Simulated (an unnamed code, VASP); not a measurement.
SiMo: VASP beside the unnamed code

Contents of run.py:

```python
from ase.calculators.vasp import Vasp
from ase.dft.bandgap import bandgap
from ase.io import read

atoms = read('SiMo.cif', primitive_cell=True, subtrans_included=False)
calc = Vasp(
    directory='calc',
    xc='pbesol',
    pp='PBE',
    setups='gw',
    prec='Accurate',
    encut=550,
    ediff=1e-06,
    ismear=0,
    sigma=0.05,
    lreal=False,
    lasph=True,
    nelm=60,
    algo='Normal',
    isif=2,
    lwave=False,
    lcharg=False,
    kpts=[10, 10, 8],
    gamma=True,
    nbands=16,
)
atoms.calc = calc

print('energy (eV):', atoms.get_potential_energy())
print('free energy (eV):', atoms.get_potential_energy(force_consistent=True))
print('forces (eV/A):')
print(atoms.get_forces())
print('stress (eV/A^3, Voigt):', atoms.get_stress())
print('Fermi level (eV):', calc.get_fermi_level())
gap, top, bottom = bandgap(calc)
print('band gap (eV):', gap, 'from (spin, k, band)', top, 'to', bottom)
```

The input SiMo.cif:

```cif
data_SiMo
_cell_length_a 3.13358816
_cell_length_b 3.13358816
_cell_length_c 3.52334100
_cell_angle_alpha 90.00000000
_cell_angle_beta 90.00000000
_cell_angle_gamma 120.00000000
_space_group_name_H-M_alt 'P-6m2'
_space_group_name_Hall 'P -6 2'
_space_group_IT_number 187
loop_
_space_group_symop_operation_xyz
'x,y,z'
'-x+y,-x,-z'
'-y,x-y,z'
'x,y,-z'
'-x+y,-x,z'
'-y,x-y,-z'
'-y,-x,-z'
'x,x-y,z'
'-x+y,y,-z'
'-y,-x,z'
'x,x-y,-z'
'-x+y,y,z'
loop_
_atom_site_label
_atom_site_type_symbol
_atom_site_symmetry_multiplicity
_atom_site_Wyckoff_symbol
_atom_site_fract_x
_atom_site_fract_y
_atom_site_fract_z
_atom_site_occupancy
Mo1 Mo 1 b 0.0000000000 0.0000000000 0.5000000000 1
Si1 Si 1 e 0.6666666667 0.3333333333 0.0000000000 1
```

File input.yaml:

```yaml
crystal:
  lattice:
    - [3.13358816, 0.0, 0.0]
    - [-1.56679408, 2.7137669516, 0.0]
    - [0.0, 0.0, 3.523341]
  atoms:
    - { symbol: Mo, position: [0.0, 0.0, 0.5] }
    - { symbol: Si, position: [0.6666666667, 0.3333333333, 0.0] }
hamiltonian:
  xc: pbesol
  pseudopotentials: { kind: paw }
kpoints:
  mp_grid: { grid: [10, 10, 8] }
scf:
  occupations: { method: gaussian, width: 0.05 }
output:
  forces: true
  stress: true
  eigenvalues: true
```

The cell comes from a database or a generator and needn't be the stable form of this composition.

Alike in both runs: task single point; functional PBEsol; k mesh 10 × 10 × 8; occupations gaussian, width 0.05 eV; no spin polarisation.

|  | VASP | unnamed code |
| --- | --- | --- |
| version | VASP 6.6.1 | unnamed code |
| potentials or method | VASP PAW PBE potentials, release 64 (Mo_sv_GW, Si_GW) | unnamed-code PAW |
| plane-wave cutoff (eV) | 550 | 420 |
| valence electrons in the cell | 18 | 18 |

VASP gave:

| Property | Result |
| --- | --- |
| gap on the k mesh at the Fermi level (eV) | none |
| pressure (GPa) | -6.4 |
| largest component of the traceless stress (GPa) | 0.66 |

**Question.** What did the unnamed code give for the same quantities?

**Answer.** gap on the k mesh at the Fermi level (eV): none; pressure (GPa): -6.0; largest component of the traceless stress (GPa): 0.73.

A gap of «none» marks a metal or a gap that the smearing closes. With one functional, cell and mesh, what is left measures potentials, basis and numerics.

Caveats: the PAW data sets were made with another functional, which shifts forces and pressure a little (VASP); the PAW data sets come from PBE, with cores solved anew for the run's functional, which leaves a small shift of forces and pressure (unnamed code).

How long it took:

- unnamed code: 1.2 s of wall time on 2 threads of an Arm Neoverse V2, started by `dft run input.yaml --threads 2 --pin off --max-ram 5632MiB --backend cpu --events-out ev --progress --plain --runs-dir out`.

Each run was timed once on a host shared with other jobs, which can slow it. A time includes anything else that the run computed. The unnamed code was a development build.
